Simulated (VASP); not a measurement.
# LiHF2 (strained database structure): a PBE single-point calculation in VASP

INCAR

```
NELM = 120
LREAL = .FALSE.
GGA = PE
NSW = 0
LASPH = .TRUE.
SIGMA = 0.02
EDIFF = 1E-7
NBANDS = 17
PREC = Accurate
ISMEAR = -1
IBRION = -1
LWAVE = .FALSE.
ENCUT = 520
ISIF = 2
LCHARG = .FALSE.
```

KPOINTS

```
KPOINTS created by Atomic Simulation Environment
0
Gamma
10 10 10
0 0 0
```

KPOINTS_OPT

```
special points
9
Reciprocal
0.0000000000 0.0000000000 0.0000000000 1
0.5000000000 0.5000000000 0.5000000000 1
0.8082027842 0.1917972158 0.5000000000 1
0.5000000000 -0.1917972158 0.1917972158 1
0.5000000000 0.0000000000 0.0000000000 1
0.3458986079 -0.3458986079 0.0000000000 1
0.6541013921 0.0000000000 0.3458986079 1
0.5000000000 0.0000000000 0.5000000000 1
0.3854170000 0.4479170000 0.4479170000 1
```

POSCAR

```
Li H  F
 1.0000000000000000
     1.4710482887000000    0.8531750718000000    4.3644586947999997
    -1.4643540051999999    0.8415802327000000    4.3644586947999997
    -0.0066942835000000   -1.6947553045999999    4.3644586947999997
 Li  H   F
   1   1   2
Cartesian
  0.0000000000000000  0.0000000000000000  0.0000000000000000
  0.0000000000000001 -0.0000000000499996  6.5466880421999987
  0.0000000000000001 -0.0000000000413396  5.4127922683189169
  0.0000000000000002 -0.0000000000586595  7.6805838160810804
```

VASP ran with the recommended PBE PAW datasets (18 valence electrons in the cell).

Command

```
mpirun -np 1 vasp_std
```

OSZICAR

```
N       E                     dE             d eps       ncg     rms          rms(c)
DAV:   1     0.821933253804E+02    0.82193E+02   -0.95824E+03 17240   0.105E+03
DAV:   2    -0.155275523289E+02   -0.97721E+02   -0.94984E+02 22223   0.251E+02
DAV:   3    -0.192548389506E+02   -0.37273E+01   -0.37074E+01 21159   0.446E+01
DAV:   4    -0.193437929544E+02   -0.88954E-01   -0.88892E-01 20124   0.738E+00
DAV:   5    -0.193461076623E+02   -0.23147E-02   -0.23146E-02 19880   0.980E-01    0.653E+00
DAV:   6    -0.182097882589E+02    0.11363E+01   -0.22982E+00 17518   0.136E+01    0.206E+00
DAV:   7    -0.181836278469E+02    0.26160E-01   -0.10156E-01 21855   0.277E+00    0.131E+00
DAV:   8    -0.181851168264E+02   -0.14890E-02   -0.42666E-02 20203   0.213E+00    0.163E-01
DAV:   9    -0.181862491405E+02   -0.11323E-02   -0.46699E-03 19358   0.565E-01    0.825E-02
DAV:  10    -0.181866169026E+02   -0.36776E-03   -0.29458E-04 17727   0.179E-01    0.239E-02
DAV:  11    -0.181866737498E+02   -0.56847E-04   -0.79042E-05 18509   0.732E-02    0.156E-02
DAV:  12    -0.181866821526E+02   -0.84027E-05   -0.15929E-05 17753   0.322E-02    0.493E-03
DAV:  13    -0.181866820401E+02    0.11254E-06   -0.84536E-07 23662   0.898E-03    0.119E-03
DAV:  14    -0.181866821573E+02   -0.11720E-06   -0.11166E-07 16679   0.309E-03    0.232E-04
DAV:  15    -0.181866821583E+02   -0.10273E-08   -0.52483E-09  9127   0.704E-04
   1 F= -.18186682E+02 E0= -.18186682E+02  d E =-.575446E-11
       N       E                     dE             ncg
DAV:   1     0.113020792785E+05   -0.69549E+04      314
DAV:   2     0.104734452865E+05   -0.82863E+03      421
DAV:   3     0.104428247777E+05   -0.30621E+02      381
DAV:   4     0.104419189940E+05   -0.90578E+00      393
DAV:   5     0.104418892398E+05   -0.29754E-01      353
DAV:   6     0.104418882021E+05   -0.10377E-02      399
DAV:   7     0.104418881660E+05   -0.36087E-04      351
DAV:   8     0.104418881645E+05   -0.14557E-05      359
DAV:   9     0.104418881645E+05   -0.61322E-07      263
```

From OUTCAR

```
k-points           NKPTS =    504   k-points in BZ     NKDIM =    504   number of bands    NBANDS=     17

   NELECT =      18.0000    total number of electrons

   dimension x,y,z NGX =    36 NGY =   36 NGZ =   36
   dimension x,y,z NGXF=    72 NGYF=   72 NGZF=   72

  energy-cutoff  :      520.00
  volume of cell :       32.57
      direct lattice vectors                 reciprocal lattice vectors
     1.471048289  0.853175072  4.364458695     0.339897204  0.195342634  0.076374496
    -1.464354005  0.841580233  4.364458695    -0.341451042  0.198033960  0.076374496
    -0.006694284 -1.694755305  4.364458695     0.001553838 -0.393376593  0.076374496

 k-points in reciprocal lattice and weights: KPOINTS created by Atomic Simulation Env
   0.00000000  0.00000000  0.00000000       0.001
   0.10000000  0.00000000  0.00000000       0.002
   0.20000000  0.00000000  0.00000000       0.002
   0.30000000  0.00000000  0.00000000       0.002
   0.40000000  0.00000000  0.00000000       0.002
   0.50000000  0.00000000  0.00000000       0.001
  -0.00000000  0.10000000  0.00000000       0.002
   0.10000000  0.10000000  0.00000000       0.002
   ...

 E-fermi :  -2.1787

 k-point     1 :       0.0000    0.0000    0.0000
  band No.  band energies     occupation
      1     -43.1256      2.00000
      2     -23.7654      2.00000
      3     -22.2760      2.00000
      4      -8.4031      2.00000
      5      -3.0338      2.00000
      6      -3.0156      2.00000
      7      -2.8925      2.00000
      8      -2.8269      2.00000
      9      -2.8088      2.00000
     10       5.8240      0.00000
     11      10.5875      0.00000
     12      14.6468      0.00000
     13      15.9811      0.00000
     14      17.7078      0.00000
     15      17.8370      0.00000
     16      21.4566      0.00000
     17      21.6496      0.00000

 k-point     2 :       0.1000    0.0000    0.0000
  band No.  band energies     occupation
      1     -43.1228      2.00000
      2     -23.7361      2.00000
      3     -22.2621      2.00000
      4      -8.3555      2.00000
      5      -3.3047      2.00000
      6      -3.0536      2.00000
      7      -3.0097      2.00000
      8      -2.8473      2.00000
      9      -2.8382      2.00000
     10       6.1312      0.00000
     11      10.9085      0.00000
     12      14.5475      0.00000
     13      15.8072      0.00000
     14      17.5616      0.00000
     15      17.7983      0.00000
     16      19.4349      0.00000
     17      21.6524      0.00000

 k-point     3 :       0.2000    0.0000    0.0000
  band No.  band energies     occupation
      1     -43.1153      2.00000
      2     -23.6573      2.00000
      3     -22.2255      2.00000
      4      -8.2302      2.00000
      5      -3.8952      2.00000
      6      -3.3243      2.00000
      7      -3.1442      2.00000
      8      -2.9456      2.00000
      9      -2.9169      2.00000
     10       6.9109      0.00000
     11      11.7433      0.00000
     12      14.1171      0.00000
     13      15.5283      0.00000
     14      16.9483      0.00000
     15      17.5776      0.00000
     16      17.7139      0.00000
     17      21.5906      0.00000

 k-point     4 :       0.3000    0.0000    0.0000
  band No.  band energies     occupation
      1     -43.1061      2.00000
      2     -23.5563      2.00000
      3     -22.1812      2.00000
      4      -8.0748      2.00000
      5      -4.5160      2.00000
      6      -3.7148      2.00000
      7      -3.2459      2.00000
      8      -3.0736      2.00000
      9      -3.0111      2.00000
     10       7.8842      0.00000
     11      12.5874      0.00000
     12      13.3998      0.00000
     13      15.3528      0.00000
     14      16.2319      0.00000
     15      16.6843      0.00000
     16      17.6139      0.00000
     17      21.3848      0.00000

 k-point     5 :       0.4000    0.0000    0.0000
  band No.  band energies     occupation
      1     -43.0986      2.00000
      2     -23.4713      2.00000
      3     -22.1462      2.00000
      4      -7.9507      2.00000
      5      -4.9667      2.00000
      6      -4.0052      2.00000
      7      -3.3172      2.00000
      8      -3.1846      2.00000
      9      -3.0949      2.00000
     10       8.7995      0.00000
     11      11.9487      0.00000
     12      13.7456      0.00000
     13      15.4524      0.00000
     14      15.9183      0.00000
     15      16.2865      0.00000
     16      17.5399      0.00000
     17      19.9256      0.00000

 k-point     6 :       0.5000    0.0000    0.0000
  band No.  band energies     occupation
      1     -43.0957      2.00000
      2     -23.4379      2.00000
      3     -22.1328      2.00000
      4      -7.9045      2.00000
      5      -5.1299      2.00000
      6      -4.1082      2.00000
      7      -3.3402      2.00000
      8      -3.2304      2.00000
      9      -3.1296      2.00000
     10       9.2707      0.00000
     11      11.4219      0.00000
     12      13.9581      0.00000
     13      15.6452      0.00000
     14      15.6616      0.00000
     15      16.3699      0.00000
     16      17.5133      0.00000
     17      19.3054      0.00000

 k-point     7 :      -0.0000    0.1000    0.0000
  band No.  band energies     occupation
      1     -43.1227      2.00000
      2     -23.7352      2.00000
      3     -22.2616      2.00000
      4      -8.3542      2.00000
      5      -3.2867      2.00000
      6      -3.0718      2.00000
      7      -3.0085      2.00000
      8      -2.8641      2.00000
      9      -2.8310      2.00000
     10       6.1341      0.00000
     11      10.9136      0.00000
     12      14.5453      0.00000
     13      15.8195      0.00000
     14      17.6467      0.00000
     15      17.6971      0.00000
     16      19.4979      0.00000
     17      21.4852      0.00000

 k-point     8 :       0.1000    0.1000    0.0000
  band No.  band energies     occupation
      1     -43.1227      2.00000
      2     -23.7291      2.00000
      3     -22.2715      2.00000
      4      -8.3267      2.00000
      5      -3.2232      2.00000
      6      -3.1394      2.00000
      7      -3.0992      2.00000
      8      -2.8653      2.00000
      9      -2.7745      2.00000
     10       6.1735      0.00000
     11      10.8542      0.00000
     12      14.5764      0.00000
     13      15.8601      0.00000
     14      17.6066      0.00000
     15      17.7290      0.00000
     16      19.3484      0.00000
     17      21.8232      0.00000

 k-point     9 :       0.2000    0.1000    0.0000
  band No.  band energies     occupation
      1     -43.1176      2.00000
      2     -23.6689      2.00000
      3     -22.2552      2.00000
      4      -8.2147      2.00000
      5      -3.6881      2.00000
      6      -3.3254      2.00000
      7      -3.1344      2.00000
      8      -2.9560      2.00000
      9      -2.8545      2.00000
     10       6.7566      0.00000
     11      11.3466      0.00000
     12      14.4335      0.00000
     13      15.6295      0.00000
     14      17.1164      0.00000
     15      17.4949      0.00000
     16      18.1245      0.00000
     17      21.9099      0.00000

 k-point    10 :       0.3000    0.1000    0.0000
  band No.  band energies     occupation
      1     -43.1093      2.00000
      2     -23.5749      2.00000
      3     -22.2202      2.00000
      4      -8.0597      2.00000
      5      -4.2894      2.00000
      6      -3.5726      2.00000
      7      -3.2182      2.00000
      8      -3.1654      2.00000
      9      -2.9770      2.00000
     10       7.6545      0.00000
     11      12.0939      0.00000
     12      14.0599      0.00000
     13      15.2030      0.00000
     14      16.2369      0.00000
     15      17.1844      0.00000
     16      17.5463      0.00000
     17      21.5014      0.00000

 k-point    11 :       0.4000    0.1000    0.0000
  band No.  band energies     occupation
      1     -43.1009      2.00000
      2     -23.4814      2.00000
      3     -22.1800      2.00000
      4      -7.9234      2.00000
      5      -4.7909      2.00000
      6      -3.8361      2.00000
      7      -3.3891      2.00000
      8      -3.3139      2.00000
      9      -3.0522      2.00000
     10       8.6174      0.00000
     11      12.2930      0.00000
     12      13.6338      0.00000
     13      15.0628      0.00000
     14      15.9619      0.00000
     15      16.6561      0.00000
     16      17.5609      0.00000
     17      19.8401      0.00000

 ...

  Total        0.7468609      0.7474761      1.2829152     -0.0476122     -0.0002230      0.0028985
  in kB       36.7418301     36.7720964     63.1130284     -2.3422843     -0.0109718      0.1425927
  external PRESSURE =      45.5423183 kB  Pullay stress =       0.0000000 kB

 POSITION                                       TOTAL-FORCE (eV/Angst)
 -----------------------------------------------------------------------------------
      0.00000      0.00000      0.00000         0.000000      0.000000     -0.000000
      0.00000     -0.00000      6.54669         0.000000      0.000000     -0.000000
      0.00000     -0.00000      5.41279         0.001495     -0.000111     -0.176986
      0.00000     -0.00000      7.68058        -0.001495      0.000111      0.176986
 -----------------------------------------------------------------------------------
    total drift:                               -0.000000      0.000000     -0.000000

  FREE ENERGIE OF THE ION-ELECTRON SYSTEM (eV)
  ---------------------------------------------------
  free  energy   TOTEN  =       -18.1866821583 eV

  energy  without entropy=      -18.1866821583  energy(sigma->0) =      -18.18668216
```

* gap between bands v and c: 8.43 eV
* least direct gap: 8.63 eV
* pressure: 4.6 GPa
* largest force: 0.18 eV/Å

Band v is the last that the valence electrons fill when counted band by band, and c is the next.

The run took about 7.5 min on one core of a shared host (Intel Xeon Platinum 8488C) and held 0.53 GiB at most.
